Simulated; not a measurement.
# BeS with Mn replacing Be: gradients before and after relaxing the atoms

Start: a supercell of BeS (zinc blende type, F-43m) built from an entry of the Crystallography Open Database (COD) (the entry's cell lengths or inner coordinates differ somewhat from later room-temperature determinations), with all atoms left at the host's positions.

```cif
data_MnBe26S27
_symmetry_space_group_name_H-M 'F-43m'
_symmetry_Int_Tables_number 216
_cell_length_a 14.5500
_cell_length_b 14.5500
_cell_length_c 14.5500
_cell_angle_alpha 90.000
_cell_angle_beta 90.000
_cell_angle_gamma 90.000
loop_
_atom_site_label
_atom_site_type_symbol
_atom_site_symmetry_multiplicity
_atom_site_Wyckoff_symbol
_atom_site_fract_x
_atom_site_fract_y
_atom_site_fract_z
Mn Mn 4 a 0.0000 0.0000 0.0000
Be2 Be 48 h 0.1667 0.0000 0.1667
Be5 Be 16 e 0.3333 0.8333 0.1667
Be9 Be 16 e 0.6667 0.6667 0.3333
Be15 Be 24 f 0.5000 0.6667 0.5000
S28 S 16 e 0.0833 0.9167 0.0833
S29 S 24 g 0.2500 0.9167 0.2500
S33 S 48 h 0.5833 0.7500 0.4167
S41 S 16 e 0.4167 0.5833 0.4167
S54 S 4 c 0.7500 0.2500 0.7500
```

One atom of each set is listed; the run and its k-mesh use a cell of 54 atoms with edges of 10.29, 10.29, 10.29 Å.

All values are calculated (DFT, PBE, plane waves and PAW, scalar-relativistic, collinear spin, 420 eV cutoff, Γ-centred 2×2×2 k-points, Fermi–Dirac smearing 0.01 eV), not measured. Start moments as typed (μB): 5 on each Mn, none on the rest.

The largest force at the start is 3.2 eV/Å. Relaxing the ions at fixed cell moves them by 0.185 Å at most (atom 28, S) and 0.053 Å rms.

| site | moved (Å) | first shell before | first shell after | V_zz before (10²¹ V/m²) | η before |
| --- | --- | --- | --- | --- | --- |
| Mn | 0.000 | 4 S at 2.10 Å | 4 S at 2.28 Å | 0.00 | – |
| Be2 | 0.033 | 4 S at 2.10 Å | 4 S at 2.07–2.10 Å | 0.028 | 0.54 |
| S28 | 0.185 | 1 Mn at 2.10 Å, 3 Be at 2.10 Å | 3 Be at 2.07 Å, 1 Mn at 2.28 Å | -3.66 | 0.00 |
| S29 | 0.000 | 4 Be at 2.10 Å | 4 Be at 2.07–2.10 Å | -0.023 | 0.65 |
| S33 | 0.001 | 4 Be at 2.10 Å | 4 Be at 2.10 Å | 0.084 | 0.68 |
| S41 | 0.000 | 4 Be at 2.10 Å | 4 Be at 2.10 Å | -0.049 | 0.00 |

Task: How do the gradients change?

Result: 

```csv
site,V_zz after,η after,change of V_zz
Mn,0.00,–,0.00
Be2,-0.058,0.19,–
S28,-2.81,0.00,+0.85
S29,-1.10,0.05,–
S33,0.16,0.99,–
S41,-0.022,0.00,+0.03
```

The largest change of V_zz along a kept axis is on S28, from -3.66 to -2.81. Small gradients that grow severalfold: S29 (-0.023 to -1.10). In per cent, |V_zz| changes by -23 on S (all sites that start above 0.5). On S33, Be2, S29 the largest principal value lies along another axis in the second run, so the two V_zz can't be compared directly. Other sites with |V_zz| of 0.02 or less aren't listed.

The defect repeats with the cell of 54 atoms, so it feels its images: sites between two images don't show the values beside a lone defect, and zeros or small values of η there can come from the images' arrangement.
Before: The neighbours have not yet relaxed around the defect (largest force 3.2 eV/Å), so the values at and beside it are those of a strained start, not of the defect in a real crystal.
After: The relaxation keeps the site symmetry -43m of the start, so the impurity can't leave its site; a start off the site could end lower.

Run times: of two timed runs behind this (inputs of 54 atoms), the shorter needed 2.3 min of wall time and the longer 6.8 min, on one thread of Arm Neoverse V1. Launch command: `dft run input.yaml --threads 1 --pin off --max-ram 3072MiB --backend cpu --events-out ev --progress --plain --runs-dir out`. The machines were shared with other jobs. The program was a development build.
